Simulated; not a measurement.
Computed with DFT PBE, scalar-relativistic, plane waves, PAW. All cells share a 420 eV cutoff and Γ-centred k meshes spaced at most about 0.3 Å⁻¹ (about 0.25 or finer for metals, 2π included). No spin polarisation.

All energies are static (0 K, no zero-point motion).

Two forms of PbCl4 were relaxed alike.

A.

Space group P4/mmm (No. 123). a = 4.591 Å, b = 4.591 Å, c = 7.634 Å, α = 90.00°, β = 90.00°, γ = 90.00°
```tsv
atom	site	symmetry	x	y	z
Pb	1a	4/mmm	0.0000	0.0000	0.0000
Cl	4i	2mm.	0.5000	0.0000	0.2288
```

B.

Space group I-43m (No. 217). a = 8.127 Å, b = 8.127 Å, c = 8.127 Å, α = 90.00°, β = 90.00°, γ = 90.00°
| atom | site | symmetry | x | y | z |
| --- | --- | --- | --- | --- | --- |
| Pb | 2a | -43m | 0.0000 | 0.0000 | 0.0000 |
| Cl | 8c | .3m | 0.1717 | 0.1717 | 0.1717 |

Task: Which is lower in energy, and by how much?

Result: B is lower, by 271 meV/atom. A has space group P4/mmm (No. 123), 32.2 Å³/atom and no gap on its mesh; B has space group I-43m (No. 217), 53.7 Å³/atom and a gap of 2.23 eV. Counting Cl atoms around Pb (those within 1.25 times the shortest such distance or 1.15 times the sum of covalent radii), A has Pb 8 and B has Pb 4. In A, Pb is surrounded by 8 Cl at 2.88 Å; around Cl lie 2 Pb at 2.88 Å, 4 Cl at 3.25 Å and 1 Cl at 3.49 Å. In B, around Pb lie 4 Cl at 2.42 Å; around Cl lies 1 Pb at 2.42 Å. Both come from invented guesses. The lowest form computed isn't among them: it has space group C2/c (No. 15), 43.8 Å³/atom, is reached from a measured cell (COD) and lies 8 meV/atom below the best shown.

Weakly bound directions are ill-defined at this level, which has no dispersion term (P4/mmm, I-43m), and this can change margins and order among such cells. Spin–orbit coupling, which can matter for Pb, is left out. Kohn–Sham gaps at this level usually fall short of measured ones. The missing spin–orbit coupling can work the other way here. The zero gap of P4/mmm may come from the functional, which often closes small gaps. Cells relaxed within their symmetry can be saddle points. Some candidate types were left out of the draw beforehand, so a known form may be missing.
